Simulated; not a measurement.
# Li$_{2}$S: O interstitial

The calculation used DFT PBEsol, scalar-relativistic, plane waves, PAW. (420 eV cutoff, 2×2×2 k-mesh, shifted by half a step, Gaussian smearing of 0.01 eV, collinear spin in charge -1 alone)

Host crystal, relaxed:

```yaml
crystal:
  lattice:
    - [0.00000, 2.82744, 2.82744]
    - [2.82744, 0.00000, 2.82744]
    - [2.82744, 2.82744, 0.00000]
  atoms:
    - { symbol: Li, position: [0.75000, 0.75000, 0.75000] }
    - { symbol: Li, position: [0.25000, 0.25000, 0.25000] }
    - { symbol: S, position: [0.00000, 0.00000, 0.00000] }
```

Supercell of 48 atoms, rows in host cell vectors: 1 1 1; 1 -3 1; 1 1 -3. Atoms relax at the host's cell, keeping the symmetry that the supercell leaves at the site. The cell is small, so energies carry finite-size errors of tenths of an eV. The host's Kohn–Sham gap is 3.20 eV.

Defect: O interstitial, charge 0.

Command:

```bash
dft run input.yaml --threads 4 --pin off --max-ram 6144MiB --backend cpu --events-out ev --progress --plain --runs-dir out
```

The input:

```yaml
crystal:
  lattice:
    - [5.6548817363, 5.6548817363, 5.6548817363]
    - [-5.6548817363, 5.6548817363, -5.6548817363]
    - [-5.6548817363, -5.6548817363, 5.6548817363]
  atoms:
    - { symbol: Li, position: [0.75, 0.0, 0.0] }
    - { symbol: Li, position: [0.75, 0.75, 0.25] }
    - { symbol: Li, position: [0.0, 0.75, 0.0] }
    - { symbol: Li, position: [0.75, 0.5, 0.5] }
    - { symbol: Li, position: [0.0, 0.5, 0.25] }
    - { symbol: Li, position: [0.25, 0.5, 0.0] }
    - { symbol: Li, position: [0.75, 0.25, 0.75] }
    - { symbol: Li, position: [0.0, 0.25, 0.5] }
    - { symbol: Li, position: [0.25, 0.25, 0.25] }
    - { symbol: Li, position: [0.5, 0.25, 0.0] }
    - { symbol: Li, position: [0.0, 0.0, 0.75] }
    - { symbol: Li, position: [0.25, 0.0, 0.5] }
    - { symbol: Li, position: [0.5, 0.0, 0.25] }
    - { symbol: Li, position: [0.25, 0.75, 0.75] }
    - { symbol: Li, position: [0.5, 0.75, 0.5] }
    - { symbol: Li, position: [0.5, 0.5, 0.75] }
    - { symbol: Li, position: [0.25, 0.0, 0.0] }
    - { symbol: Li, position: [0.25, 0.75, 0.25] }
    - { symbol: Li, position: [0.5, 0.75, 0.0] }
    - { symbol: Li, position: [0.25, 0.5, 0.5] }
    - { symbol: Li, position: [0.5, 0.5, 0.25] }
    - { symbol: Li, position: [0.75, 0.5, 0.0] }
    - { symbol: Li, position: [0.25, 0.25, 0.75] }
    - { symbol: Li, position: [0.5, 0.25, 0.5] }
    - { symbol: Li, position: [0.75, 0.25, 0.25] }
    - { symbol: Li, position: [0.0, 0.25, 0.0] }
    - { symbol: Li, position: [0.5, 0.0, 0.75] }
    - { symbol: Li, position: [0.75, 0.0, 0.5] }
    - { symbol: Li, position: [0.0, 0.0, 0.25] }
    - { symbol: Li, position: [0.75, 0.75, 0.75] }
    - { symbol: Li, position: [0.0, 0.75, 0.5] }
    - { symbol: Li, position: [0.0, 0.5, 0.75] }
    - { symbol: S, position: [0.5, 0.25, 0.25] }
    - { symbol: S, position: [0.5, 0.0, 0.5] }
    - { symbol: S, position: [0.75, 0.0, 0.25] }
    - { symbol: S, position: [0.5, 0.75, 0.75] }
    - { symbol: S, position: [0.75, 0.75, 0.5] }
    - { symbol: S, position: [0.0, 0.75, 0.25] }
    - { symbol: S, position: [0.5, 0.5, 0.0] }
    - { symbol: S, position: [0.75, 0.5, 0.75] }
    - { symbol: S, position: [0.0, 0.5, 0.5] }
    - { symbol: S, position: [0.25, 0.5, 0.25] }
    - { symbol: S, position: [0.75, 0.25, 0.0] }
    - { symbol: S, position: [0.0, 0.25, 0.75] }
    - { symbol: S, position: [0.25, 0.25, 0.5] }
    - { symbol: S, position: [0.0, 0.0, 0.0] }
    - { symbol: S, position: [0.25, 0.0, 0.75] }
    - { symbol: S, position: [0.25, 0.75, 0.0] }
    - { symbol: O, position: [0.5, 0.0, 0.0] }
  host:
    lattice:
      - [0.0, 2.8274408681, 2.8274408681]
      - [2.8274408681, 0.0, 2.8274408681]
      - [2.8274408681, 2.8274408681, 0.0]
    atoms:
      - { symbol: Li, position: [0.75, 0.75, 0.75] }
      - { symbol: Li, position: [0.25, 0.25, 0.25] }
      - { symbol: S, position: [0.0, 0.0, 0.0] }
basis:
  ecutwfc: 420
  xc_grid: 2
kpoints:
  mp_grid: { grid: [2, 2, 2], shift: [0.5, 0.5, 0.5] }
hamiltonian:
  xc: pbesol
scf:
  occupations: { method: gaussian, width: 0.01 }
output:
  forces: true
  stress: false
  eigenvalues: true
  charged_corrections:
    defect_position: [0.5, 0.0, 0.0]
    epsilon: [[7.4561, 0.0, 0.0], [0.0, 7.4561, 0.0], [0.0, 0.0, 7.4561]]
  write_density: true
  write_potential: true
  elf: true
  volumetric_format: npy
relax:
  adjacent_minimum: "off"
  f_tol: 0.025
  max_steps: 45
```

From the output:

```
Warning: RAYON_NUM_THREADS=4 ignored (pool sized by the plan → 4); use --threads N
Crystal: 49 atoms, lattice volume = 723.320 Å³
Basis set: ecut = 420 eV, 14171 PW (Γ), exchange–correlation on 144×144×144 points (8 copies of the dense FFT grid, shifted against one another)
Bands: 148, of which v1, the nominal top of the filled ones, is band 99 counted from 1 (98 counted from 0)
Symmetry: 48 space group operations
Space group: Im-3m (ITA 229), of the structure as read, at distance tolerance 9.0e-5 Å
k-points: 2 of 8
relax step   1: F+E_penalty+E_count = -21275.07010597 eV  Δ(F+E_penalty+E_count) = +0.000e0 eV  max|allowed force component| = 6.220e-1 eV/Å  Δτ_max = 0.0000 Å
relax step   2: F+E_penalty+E_count = -21275.50167613 eV  Δ(F+E_penalty+E_count) = -4.316e-1 eV  max|allowed force component| = 1.329e-1 eV/Å  Δτ_max = 0.0989 Å
relax step   3: F+E_penalty+E_count = -21275.60871852 eV  Δ(F+E_penalty+E_count) = -1.070e-1 eV  max|allowed force component| = 3.807e-2 eV/Å  Δτ_max = 0.0853 Å
relax step   4: F+E_penalty+E_count = -21275.61207014 eV  Δ(F+E_penalty+E_count) = -3.352e-3 eV  max|allowed force component| = 4.738e-3 eV/Å  Δτ_max = 0.0173 Å
SCF converged after 6 iterations
Free energy (F): -21275.612070 eV
E sigma→0 (E₀):  -21275.607395 eV
Fermi energy:    2.597082 eV
```

The relaxation gained 0.54 eV in 4 steps. Time: 13 s on 4 threads of AMD EPYC 9R45 96-Core Processor (Zen 5), on a shared host, peak memory 1.7 GiB.